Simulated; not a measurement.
Crystal: Te2W.

```xyz
12
Lattice="3.4960 0.0000 0.0000 0.0000 6.2820 0.0000 0.0000 0.0000 14.0700" Properties=species:S:1:pos:R:3 pbc="T T T"
W     0.0000    5.6569    7.0350
W     1.7480    0.6251    0.0000
W     1.7480    3.4011    7.2446
W     0.0000    2.8809    0.2096
Te    1.7480    5.0269    5.0652
Te    0.0000    1.2551   12.1002
Te    0.0000    5.3504    1.5575
Te    1.7480    0.9316    8.5925
Te    1.7480    2.2358    2.1823
Te    0.0000    4.0462    9.2173
Te    0.0000    1.8475    5.6772
Te    1.7480    4.4345   12.7122
```

Base run:

```yaml
Program: an electronic-structure code
Functional: LDA
Potentials_or_basis: built-in PAW
Cutoff: "420 eV (not typed: the program's choice for these potentials)"
k_mesh: 8 × 5 × 2
Occupations: fermi-dirac, width 0.05 eV
Spin: no spin polarisation
Hubbard_terms: W d U = 6.2 eV
```

Its results: pressure -2.5 GPa; largest force 0.494 eV/Å.

**Question.** The run is repeated on the same cell with these changes: functional from LDA to PBEsol. What comes out?

**Answer.** Pressure -0.4 GPa; largest force 0.425 eV/Å.

PBEsol binds less tightly than LDA, so the same cell stands under more pressure.

Caveats: the PAW data sets come from PBE, with cores solved anew for the run's functional, which leaves a small shift of forces and pressure; the U is typed as a test and isn't derived for this compound; this functional lacks dispersion, which binds the layers, so the pressure and a relaxed spacing across them are unreliable (some runs); U without spin polarisation on a metal has little footing (some runs).

Wall-clock times with 12 atoms in the input: PBEsol+U band structure, 4.4 min; LDA+U band structure, 7.2 min. They ran on 2 threads of Arm Neoverse V2. Launch command: `dft run input.yaml --threads 2 --pin off --max-ram 5120MiB --backend cpu --events-out ev --progress --plain --runs-dir out`. The times give a sense of scale, and aren't a controlled comparison. The hosts were shared, so the times are rough. The program was a development build.
